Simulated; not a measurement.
The system is TaC.

```xyz
2
Lattice="0.0000 2.2230 2.2230 2.2230 0.0000 2.2230 2.2230 2.2230 0.0000" Properties=species:S:1:pos:R:3 pbc="T T T"
Ta    0.0000    0.0000    0.0000
C     2.2230    2.2230    2.2230
```

| Quantity | Value |
| --- | --- |
| Program | unnamed code |
| Task | relaxation of cell and atoms |
| Functional | LDA |
| Potentials or basis | built-in PAW |
| Cutoff | 420 eV (not typed: the program's choice for these potentials) |
| k mesh | 10 × 10 × 10 |
| Occupations | fermi-dirac, width 0.05 eV |
| Spin | no spin polarisation |

At the start: volume 10.99 Å³/atom.

**Question.** Where does the relaxation end?

**Answer.** It ends after 7 steps and the volume is 10.75 Å³/atom (-2.2 %); space group Fm-3m (No. 225, to 0.05 Å).

Step by step:
```tsv
step	energy change (eV)	largest force (eV/Å)	volume (Å³)
1	0.0000	0.0000	21.97
2	-0.0090	0.0000	21.21
3	-0.0125	0.0000	21.50
4	-0.0126	0.0000	21.49
5	-0.0116	0.0000	21.49
6	-0.0116	0.0000	21.49
7	-0.0116	0.0000	21.49
```

Final structure:
```
CELL_PARAMETERS angstrom
0.00000 2.20667 2.20667
2.20667 0.00000 2.20667
2.20667 2.20667 0.00000
ATOMIC_POSITIONS crystal
Ta 0.00000 0.00000 0.00000
C 0.50000 0.50000 0.50000
```

Caveat: the plane-wave basis is chosen anew once the cell has moved, so the energies of steps on either side of that aren't comparable; the pressure holds a Pulay correction of +0.4 GPa for the finite cutoff; the PAW data sets come from PBE, with cores solved anew for the run's functional, which leaves a small shift of forces and pressure.

Time and hardware: the LDA cell relaxation behind this (2 atoms in its input) took 4 s of wall time on 2 threads of Arm Neoverse V1, with a peak memory of 0.28 GiB. Command: `dft run input.yaml --threads 2 --pin off --max-ram 5632MiB --backend cpu --events-out ev --progress --plain --runs-dir out`. The host was shared with other jobs. The program was a development build.
